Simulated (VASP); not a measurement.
Runs of VASP 6.6.1 on LaHg. The structure is cubic, space group Pm-3m (No. 221). The conventional cell has a = 3.993 Å, b = 3.993 Å, c = 3.993 Å, α = 90.00°, β = 90.00°, γ = 90.00°. Around La (site symmetry m-3m) lie 8 Hg at 3.46 Å. Around Hg (site symmetry m-3m) lie 8 La at 3.46 Å. 

| cell | gap on the mesh (eV) | pressure (GPa) |
| --- | --- | --- |
| Pm-3m, 31.82 Å³/atom | none | -2.6 |
| Pm-3m, 30.92 Å³/atom | none | -1.4 |
| the database's cell and atoms | none | 2.1 |
| Pm-3m, 30.02 Å³/atom | none | (a) |

Alike in all rows: task single point; level PBE; potentials or basis VASP PAW PBE potentials, release 64 (La, Hg); no spin polarisation; k mesh 12 × 12 × 12; cutoff (eV) 520; smearing gaussian 0.1 eV.

**Question.** Fill in the values left out.

**Answer.** (a) -0.1.

A k mesh can miss the band edges, and the runs leave out spin-orbit coupling on Hg, La.

A gap of «none» marks a metal or a gap under the smearing width.

Cost: 4 timed runs behind this (PBE single point; inputs of 2 atoms) took 64 s to 3.9 min of wall time each, on one MPI rank of Intel Xeon Platinum 8488C (Sapphire Rapids). Launch command: `mpirun -np 1 vasp_std > vasp.out`. The hosts were shared with other jobs.
